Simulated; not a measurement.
A crystal relaxed with r2SCAN in a plane-wave code has space group P3m1 (No. 156) and a = 3.734 Å, c = 5.998 Å.

```json
{"atom": "Xx", "site": "1a", "x": "0.0000", "y": "0.0000", "z": "0.0023"}
{"atom": "Cu", "site": "1b", "x": "0.3333", "y": "0.6667", "z": "0.4013"}
{"atom": "S", "site": "1b", "x": "0.3333", "y": "0.6667", "z": "0.7780"}
{"atom": "S", "site": "1c", "x": "0.6667", "y": "0.3333", "z": "0.2612"}
```

With r2SCAN the valence top lies at Γ and the conduction bottom at L, 1.08 eV higher; the smallest vertical gap, at Γ, is 1.74 eV. The HSE06 gap is indirect, 1.88 eV (Γ to L), below the direct gap of 2.68 eV at Γ. Meshes: r2SCAN 12×12×4, HSE06 6×6×4. r2SCAN's ε∞ is 9.3 along x and y, 9.4 along z.

**Question.** Which element is Xx?
A. Y
B. Sc
C. Lu
D. La

**Answer.** B. Xx is Sc: ScCuS2 (started from an entry of an open crystallographic database). Sc is surrounded by 6 S at 2.54–2.66 Å; Cu is surrounded by 4 S at 2.26–2.31 Å; S is surrounded by 1 Cu at 2.26 Å and 3 Sc at 2.54 Å; S is surrounded by 3 Cu at 2.31 Å and 3 Sc at 2.66 Å.

Calculated for a static, non-magnetic cell.

The meshes of the hybrids are coarse, so their gaps aren't converged to the digits shown.

Cost: 8 timed runs behind this (inputs of 4 atoms) needed 4 s to 2.5 min of wall time each (median 30 s), on 2 threads (processor not recorded). Among them: r2SCAN single point, 8.8 s; r2SCAN relaxation, 40 s; HSE06 single point, 91 s. Each time covers all that its run computed. The program was a development build.
